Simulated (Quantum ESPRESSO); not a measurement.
# BeSe under changes of volume

One of the cells (16.290 Å³/atom); the others are scaled copies at fixed shape and fractional positions:

```
Se Be
1.0
     0.00000    2.53500    2.53500
     2.53500    0.00000    2.53500
     2.53500    2.53500    0.00000
Se Be
1 1
Direct
  0.75000 0.75000 0.75000
  0.00000 0.00000 0.00000
```

```yaml
Program: Quantum ESPRESSO 7.5
Functional: PBEsol
Potentials_or_basis: GBRV 1.5 PBEsol
Cutoff: 612 eV
Density_cutoff: 4898 eV
k_mesh: 9 × 9 × 9
Occupations: fermi-dirac, width 0.05 eV
Spin: no spin polarisation
```

```tsv
volume (Å³/atom)	energy over the lowest point (meV/atom)	pressure (GPa)	gap on the mesh (eV)
15.313	43.63	9.5	2.32
15.639	26.65	7.2	2.37
15.965	14.20	5.1	2.42
16.290	?	?	?
16.616	1.23	1.4	2.51
16.942	0.00	-0.2	2.55
17.268	1.87	-1.7	2.59
```

**Question.** What does the run at 16.290 Å³/atom give?

**Answer.** Energy over the lowest point 5.85 meV/atom; pressure 3.1 GPa; gap on the mesh 2.46 eV.

Worked out: A Birch-Murnaghan fit of order 3 (a polynomial in V^(-2/3)) to the other rows has its minimum at 16.90 Å³/atom with B0 = V·E''(V) = 80 GPa and B' = 3.8. It gives 5.86 meV/atom at 16.290 Å³/atom, against the run's 5.85, and -dE/dV = 3.2 GPa, against 3.1. A straight line through the other rows of the gap, of slope 2.25 eV per unit of ln V, gives 2.46 eV, against the run's 2.46.

Energies are extrapolated to zero smearing.

Caveats: an odd mesh through Γ misses points on the zone boundary, where band edges often lie. Spin-orbit coupling on Se is left out.

Time and hardware: 7 timed runs behind this (PBEsol single point; inputs of 2 atoms) needed 3.2 to 3.7 s of wall time each (median 3.6 s), on 2 MPI ranks of AMD EPYC 9R45 (Zen 5). Launch command: `OMP_NUM_THREADS=1 mpirun -n 2 pw.x -nk 2 -in pw.in > pw.out`. The hosts were shared, so the times are rough.
